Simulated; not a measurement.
A series in volume scale on HgTe

Results calculated with an electronic-structure code, not measured. Periodic Kohn-Sham DFT of a crystal at fixed atoms, scaled to volume_scale times the given cell; pressure positive in compression, energy less spherical unpolarised free atoms, largest_vzz the field gradient of largest size among the nuclei.

The cell before it is scaled or strained (space group Fm-3m, No. 225):
```
CELL_PARAMETERS angstrom
0.00000 2.92150 2.92150
2.92150 0.00000 2.92150
2.92150 2.92150 0.00000
ATOMIC_POSITIONS crystal
Hg 0.00000 0.00000 0.00000
Te 0.50000 0.50000 0.50000
```

Settings of every row: method frozen-core PAW; functional PBEsol; relativity scalar; k mesh 12x12x12; filling fermi-dirac; smearing width 0.08 eV; wave cutoff 420 eV; paw set soft_2.

Atom start moment: 0 on all atoms.

Limits: PAW files made with PBE; no spin-orbit coupling on heavy atoms.

```
row  volume scale  V (Å³/atom)  pressure (GPa)
  1          0.94       23.439          12.462
  2          0.96       23.938          10.078
  3          0.98       24.437           7.953
  4          0.99       24.686           6.979
  5             1       24.935           6.059
  6          1.01       25.185           5.192
  7          1.02       25.434           4.373
  8          1.04       25.933               ?
  9          1.06       26.432           1.533
```

Question: what pressure should row 8 give?

Worked fit of pressure. Take u = (V_r/V)^(2/3) − 1 with V_r = 24.81 Å³ an atom, which is twice the finite (Eulerian) strain; such expansions in the strain, on which the Birch-Murnaghan equation of state is built, carry the rest volume and the bulk modulus. The shown rows have u = 0.03862, 0.02414, 0.01015, 0.00335, -0.00334, -0.00995, -0.01642, -0.04134. Least squares give pressure = 6.515 + 137.26 × u + 419.66 × u² + 351 × u³ GPa; a parabola predicts inner rows, each left out in turn, worse (root mean square 0.0057 against 0.0017 GPa). The rows lie off it by 0.000, 0.000, 0.001, -0.001, -0.002, 0.002, 0.000, 0.000. The withheld row has u = -0.02908, so the fit gives 6.515 + 137.26 × (-0.02908) + 419.66 × (-0.02908)² + 351 × (-0.02908)³ = 2.870 GPa.

The calculation gave 2.871 GPa. The fit lies 0.001 GPa (0.0091 % of the column's range) below it, one unit of the last digit.

Timing: 9 timed runs behind this (inputs of 2 atoms) took 6.7 to 12 s of wall time each (median 8.3 s), on one thread of Arm Neoverse V1 or Intel Xeon 6975P-C (Granite Rapids). Launch command: `dft run input.yaml --threads 1 --pin off --max-ram 3072MiB --backend cpu --events-out ev --progress --plain --runs-dir out`. The hosts were shared, so the times are rough. The program was a development build.
